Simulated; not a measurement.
**SiC with Mn replacing C: gradients before and after relaxing the atoms**

Start: a supercell of SiC (wurtzite type, P6_3mc) built from a structure deposited in the COD, with all atoms left at the host's positions.

```
Si Mn C
1.0
     6.15200    0.00000    0.00000
    -4.61400    7.99168    0.00000
     0.00000    0.00000   10.09600
Si Mn C
24 1 23
Direct
  0.16667 0.22222 0.00000
  0.16667 0.22222 0.50000
  0.16667 0.55556 0.00000
  0.16667 0.55556 0.50000
  0.16667 0.88889 0.00000
  0.16667 0.88889 0.50000
  0.66667 0.22222 0.00000
  0.66667 0.22222 0.50000
  0.66667 0.55556 0.00000
  0.66667 0.55556 0.50000
  0.66667 0.88889 0.00000
  0.66667 0.88889 0.50000
  0.33333 0.11111 0.25000
  0.33333 0.11111 0.75000
  0.33333 0.44444 0.25000
  0.33333 0.44444 0.75000
  0.33333 0.77778 0.25000
  0.33333 0.77778 0.75000
  0.83333 0.11111 0.25000
  0.83333 0.11111 0.75000
  0.83333 0.44444 0.25000
  0.83333 0.44444 0.75000
  0.83333 0.77778 0.25000
  0.83333 0.77778 0.75000
  0.16667 0.22222 0.19250
  0.16667 0.22222 0.69250
  0.16667 0.55556 0.19250
  0.16667 0.55556 0.69250
  0.16667 0.88889 0.19250
  0.16667 0.88889 0.69250
  0.66667 0.22222 0.19250
  0.66667 0.22222 0.69250
  0.66667 0.55556 0.19250
  0.66667 0.55556 0.69250
  0.66667 0.88889 0.19250
  0.66667 0.88889 0.69250
  0.33333 0.11111 0.44250
  0.33333 0.11111 0.94250
  0.33333 0.44444 0.44250
  0.33333 0.44444 0.94250
  0.33333 0.77778 0.44250
  0.33333 0.77778 0.94250
  0.83333 0.11111 0.44250
  0.83333 0.11111 0.94250
  0.83333 0.44444 0.44250
  0.83333 0.44444 0.94250
  0.83333 0.77778 0.44250
  0.83333 0.77778 0.94250
```

Sites (sets of like atoms) are named by element and the number of their first atom in this list.

Level of theory: DFT, PBE, plane waves and PAW, scalar-relativistic, collinear spin, 420 eV cutoff, Γ-centred 4×3×2 k-points, Fermi–Dirac smearing 0.01 eV, cell charge -1. Start moments as typed (μB): 4 on each Mn, none on the rest.

The largest force at the start is 7.2 eV/Å. Relaxing the ions at fixed cell moves them by 0.246 Å at most (atom 15, Si) and 0.079 Å rms.

```json
{"site": "Si1", "atom": "1", "moved (Å)": "0.127", "first shell before": "3 C at 1.87 Å, 1 Mn at 1.94 Å", "first shell after": "3 C at 1.89–1.90 Å, 1 Mn at 2.14 Å", "V_zz before (10²¹ V/m²)": "-4.98", "η before": "0.01"}
{"site": "Si4", "atom": "4", "moved (Å)": "0.042", "first shell before": "4 C at 1.87–1.94 Å", "first shell after": "4 C at 1.86–1.89 Å", "V_zz before (10²¹ V/m²)": "1.84", "η before": "0.13"}
{"site": "Si5", "atom": "5", "moved (Å)": "0.021", "first shell before": "4 C at 1.87–1.94 Å", "first shell after": "4 C at 1.88–1.89 Å", "V_zz before (10²¹ V/m²)": "1.49", "η before": "0.17"}
{"site": "Si6", "atom": "6", "moved (Å)": "0.048", "first shell before": "4 C at 1.87–1.94 Å", "first shell after": "4 C at 1.86–1.88 Å", "V_zz before (10²¹ V/m²)": "1.82", "η before": "0.14"}
{"site": "Si8", "atom": "8", "moved (Å)": "0.064", "first shell before": "4 C at 1.87–1.94 Å", "first shell after": "4 C at 1.86–1.88 Å", "V_zz before (10²¹ V/m²)": "1.88", "η before": "0.02"}
{"site": "Si9", "atom": "9", "moved (Å)": "0.034", "first shell before": "4 C at 1.87–1.94 Å", "first shell after": "4 C at 1.89 Å", "V_zz before (10²¹ V/m²)": "1.46", "η before": "0.19"}
{"site": "Si10", "atom": "10", "moved (Å)": "0.043", "first shell before": "4 C at 1.87–1.94 Å", "first shell after": "4 C at 1.86–1.89 Å", "V_zz before (10²¹ V/m²)": "1.86", "η before": "0.13"}
{"site": "Si12", "atom": "12", "moved (Å)": "0.048", "first shell before": "4 C at 1.87–1.94 Å", "first shell after": "4 C at 1.86–1.88 Å", "V_zz before (10²¹ V/m²)": "1.83", "η before": "0.14"}
{"site": "Si13", "atom": "13", "moved (Å)": "0.221", "first shell before": "3 C at 1.87–1.94 Å, 1 Mn at 1.87 Å", "first shell after": "3 C at 1.86–1.88 Å, 1 Mn at 2.07 Å", "V_zz before (10²¹ V/m²)": "-4.59", "η before": "0.55"}
{"site": "Si14", "atom": "14", "moved (Å)": "0.021", "first shell before": "4 C at 1.87–1.94 Å", "first shell after": "4 C at 1.86–1.89 Å", "V_zz before (10²¹ V/m²)": "1.22", "η before": "0.07"}
{"site": "Si15", "atom": "15", "moved (Å)": "0.246", "first shell before": "1 Mn at 1.87 Å, 3 C at 1.87–1.94 Å", "first shell after": "3 C at 1.87–1.88 Å, 1 Mn at 2.08 Å", "V_zz before (10²¹ V/m²)": "-4.89", "η before": "0.52"}
{"site": "Si18", "atom": "18", "moved (Å)": "0.037", "first shell before": "4 C at 1.87–1.94 Å", "first shell after": "4 C at 1.88 Å", "V_zz before (10²¹ V/m²)": "1.46", "η before": "0.04"}
{"site": "Si19", "atom": "19", "moved (Å)": "0.235", "first shell before": "3 C at 1.87–1.94 Å, 1 Mn at 1.87 Å", "first shell after": "3 C at 1.88 Å, 1 Mn at 2.07 Å", "V_zz before (10²¹ V/m²)": "-4.66", "η before": "0.55"}
{"site": "Si20", "atom": "20", "moved (Å)": "0.021", "first shell before": "4 C at 1.87–1.94 Å", "first shell after": "4 C at 1.86–1.89 Å", "V_zz before (10²¹ V/m²)": "1.23", "η before": "0.07"}
{"site": "Si24", "atom": "24", "moved (Å)": "0.039", "first shell before": "4 C at 1.87–1.94 Å", "first shell after": "4 C at 1.88–1.89 Å", "V_zz before (10²¹ V/m²)": "1.54", "η before": "0.08"}
{"site": "Mn", "atom": "25", "moved (Å)": "0.073", "first shell before": "4 Si at 1.87–1.94 Å", "first shell after": "4 Si at 2.07–2.14 Å", "V_zz before (10²¹ V/m²)": "-0.59", "η before": "0.26"}
```

Question: What are V_zz and η after the relaxation?

Answer: 

```tsv
site	atom	V_zz after	η after	change of V_zz
Si1	1	-4.56	0.05	+0.42
Si4	4	-0.30	0.88	–
Si5	5	0.50	0.98	-0.99
Si6	6	0.26	0.89	–
Si8	8	-0.18	0.52	-2.06
Si9	9	-0.51	0.87	–
Si10	10	-0.34	0.37	–
Si12	12	0.21	0.89	–
Si13	13	-4.02	0.09	+0.57
Si14	14	-0.71	0.84	-1.93
Si15	15	-4.00	0.16	+0.89
Si18	18	-0.39	0.41	-1.85
Si19	19	-4.22	0.06	+0.44
Si20	20	-0.71	0.84	-1.94
Si24	24	0.20	0.62	–
Mn	25	2.64	0.12	–
```

The largest change of V_zz along a kept axis is on Si8, from 1.88 to -0.18. In per cent, |V_zz| changes by -67 to -8 on Si (all sites that start above 0.5, bar those whose gradient vanishes or changes sign or whose main axis turns by over 40°). Where |V_zz| stays above 0.1 and the axes keep their order, η moves most on Si5, from 0.17 to 0.98. On Si19, Si13, Si18, C35, C29, C28 (not all in the table) V_xx and V_yy change places (or their axes turn by over 50°), so the two values of η hide a larger change. V_zz changes sign on Si8 (axis turned by 35°), Si18 (same axis), Si20 (axis turned by 28°), Si14 (axis turned by 27°). On Si10, Si4, Si12, Si6, Si24, Si9, Mn, Si21 and 17 more sites (not all in the table) the largest principal value lies along another axis in the second run, so the two V_zz can't be compared directly. The table leaves out 32 of the 48 sites, with |V_zz| up to 2.01; their tensors move by 1.57 at most along any direction. The statements above cover all sites. The host's own positions weren't relaxed first, so part of the change far from the defect can be the host's relaxation.

The defect repeats with the cell of 48 atoms, so it feels its images: sites between two images don't show the values beside a lone defect, and zeros or small values of η there can come from the images' arrangement. C and Si carry a gradient in the pure host already, so the values there aren't the defect's effect alone. The shape of the repeated cell lowers the symmetry of the defect's site from 3m to 1, so η and the spread among like neighbours partly reflect the cell. A uniform background compensates the cell's charge. The start moments die out, and the run ends without spin.
Before: Forces reach 0.9 eV/Å even beyond 5.5 Å from the defect, so the host's positions may themselves be off equilibrium. With a gap of 0.7 eV on this mesh, small gradients can still move by 0.1 × 10²¹ V/m² or more as the k-mesh gets denser. The cell keeps the host's lattice, and with the defect in it the PBE pressure is 10 GPa (in a charged cell this depends on the convention for the mean potential). The neighbours have not yet relaxed around the defect (largest force 7.2 eV/Å), so the values at and beside it are those of a strained start, not of the defect in a real crystal.
After: With a gap of 0.3 eV on this mesh, small gradients can still move by 0.1 × 10²¹ V/m² or more as the k-mesh gets denser. The cell keeps the host's lattice, and with the defect in it the PBE pressure is 8 GPa (in a charged cell this depends on the convention for the mean potential).

Timing: of two timed runs behind this (inputs of 48 atoms), the shorter took 2.5 min of wall time and the longer 9.4 min, on 4 threads of Arm Neoverse V1. Launch command: `dft run input.yaml --threads 4 --pin off --max-ram 8192MiB --backend cpu --events-out ev --progress --plain --runs-dir out`. The machines were shared, and the program was a development build.
